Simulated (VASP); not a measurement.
Wanted: the native input for a VASP 6.6.1 run.

```yaml
Task: electric field gradients
Functional: PBE
Potentials_or_basis: VASP PAW PBE potentials, release 64 (La, P)
Cutoff: 520 eV
k_mesh: 10 × 10 × 10
Occupations: fermi-dirac, width 0.05 eV
Spin: no spin polarisation
Dipole_correction: no
Further_INCAR_settings: ALGO = Normal; EDIFF = 1e-08; NBANDS = 15
```

The structure of LaP lies in POSCAR:

```
LaP
1.0
    0.0000000000      3.0125000000      3.0125000000
    3.0125000000      0.0000000000      3.0125000000
    3.0125000000      3.0125000000      0.0000000000
La P
1 1
Direct
    0.0000000000      0.0000000000      0.0000000000
    0.5000000000      0.5000000000      0.5000000000
```

These files were run (other wordings do the same):

INCAR

```
SYSTEM = LaP
PREC = Accurate
ENCUT = 520
EDIFF = 1E-8
ISMEAR = -1
SIGMA = 0.05
LREAL = .FALSE.
LASPH = .TRUE.
NELM = 100
ALGO = Normal
ISIF = 2
LWAVE = .FALSE.
LCHARG = .FALSE.
GGA = PE
LEFG = .TRUE.
NBANDS = 15
```

KPOINTS

```
regular mesh
0
G
  10 10 10
  0 0 0
```

Potentials or basis: VASP PAW PBE potentials, release 64 (La, P).

The run is started by

```sh
$ cat potpaw_PBE.64/La/POTCAR potpaw_PBE.64/P/POTCAR > POTCAR
$ mpirun -np 1 vasp_std > vasp.out
```

Results of the run:

| Property | Result |
| --- | --- |
| Pressure | 0.9 GPa |
| Band gap on the k mesh | none (metal or under the smearing width) |

It took 32 s on 1 thread of Intel(R) Xeon(R) Platinum 8488C (Sapphire Rapids) (shared host), peak memory 0.21 GiB.
